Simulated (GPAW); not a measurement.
HfTe2:

```
Hf Te
1.0
     3.99240    0.00000    0.00000
    -1.99620    3.45752    0.00000
     0.00000    0.00000    7.03236
Hf Te
1 2
Direct
  0.00000 0.00000 0.00000
  0.66667 0.33333 0.75270
  0.33333 0.66667 0.24730
```

The cell is a database's computed one.

- Program: GPAW 26.7.0
- Task: relaxation of cell and atoms
- Functional: PBEint
- Potentials or basis: PAW data sets generated in the run's folder for this functional
- Cutoff: 600 eV
- Basis: pw
- k mesh: 6 × 6 × 3
- Occupations: fermi-dirac, width 0.05 eV
- Spin: no spin polarisation

At the start: pressure -1.4 GPa; volume 32.36 Å³/atom.

Question: How do energy, volume and symmetry change on relaxing?

Answer: Over 32 steps the energy falls by 12.9 meV/atom and the volume is 29.45 Å³/atom (-9.0 %); space group P-3m1 (No. 164, to 0.05 Å).

Step by step:
```
step  energy change (eV)  largest force (eV/Å)  pressure (GPa)  volume (Å³)
   1              0.0000                0.0516           -1.38        97.07
   2             -0.0033                0.0694           -1.24        96.80
   3             -0.0090                0.1006           -0.98        96.29
   4             -0.0157                0.1357           -0.65        95.60
   5             -0.0220                0.1613           -0.30        94.81
   6             -0.0271                0.1625           -0.01        94.02
   7             -0.0307                0.1289            0.15        93.31
   8             -0.0322                0.0605            0.14        92.73
   9             -0.0310                0.0344           -0.01        92.25
  10             -0.0310                0.0322           -0.01        92.25
  11             -0.0312                0.0278            0.00        92.25
  12             -0.0314                0.0215            0.02        92.25
  13             -0.0317                0.0137            0.03        92.25
  14             -0.0320                0.0050            0.05        92.25
  15             -0.0323                0.0042            0.06        92.26
  16             -0.0326                0.0130            0.06        92.27
  17             -0.0330                0.0217            0.06        92.29
  18             -0.0333                0.0292            0.05        92.32
  19             -0.0337                0.0343            0.02        92.35
  20             -0.0340                0.0361           -0.04        92.39
  21             -0.0342                0.0346           -0.10        92.42
  22             -0.0344                0.0316           -0.17        92.41
  23             -0.0346                0.0300           -0.21        92.34
  24             -0.0349                0.0316           -0.22        92.17
  25             -0.0354                0.0366           -0.19        91.90
  26             -0.0360                0.0414           -0.12        91.52
  27             -0.0366                0.0391           -0.06        91.05
  28             -0.0372                0.0230           -0.03        90.54
  29             -0.0377                0.0011           -0.04        89.99
  30             -0.0381                0.0094            0.00        89.38
  31             -0.0386                0.0003            0.09        88.78
  32             -0.0387                0.0012            0.07        88.34
```

Final structure:
```
CELL_PARAMETERS angstrom
3.89352 0.00000 0.00000
-1.94676 3.37189 0.00000
0.00000 0.00000 6.72878
ATOMIC_POSITIONS crystal
Hf 0.00000 0.00000 0.00000
Te 0.66667 0.33333 0.73501
Te 0.33333 0.66667 0.26499
```

Caveat: the real-space grid changes only in steps as the cell moves.

The PBEint cell relaxation behind this (3 atoms in its input) took 10 min of wall time on one thread of Arm Neoverse V2. The host was shared with other jobs, which can slow a run.
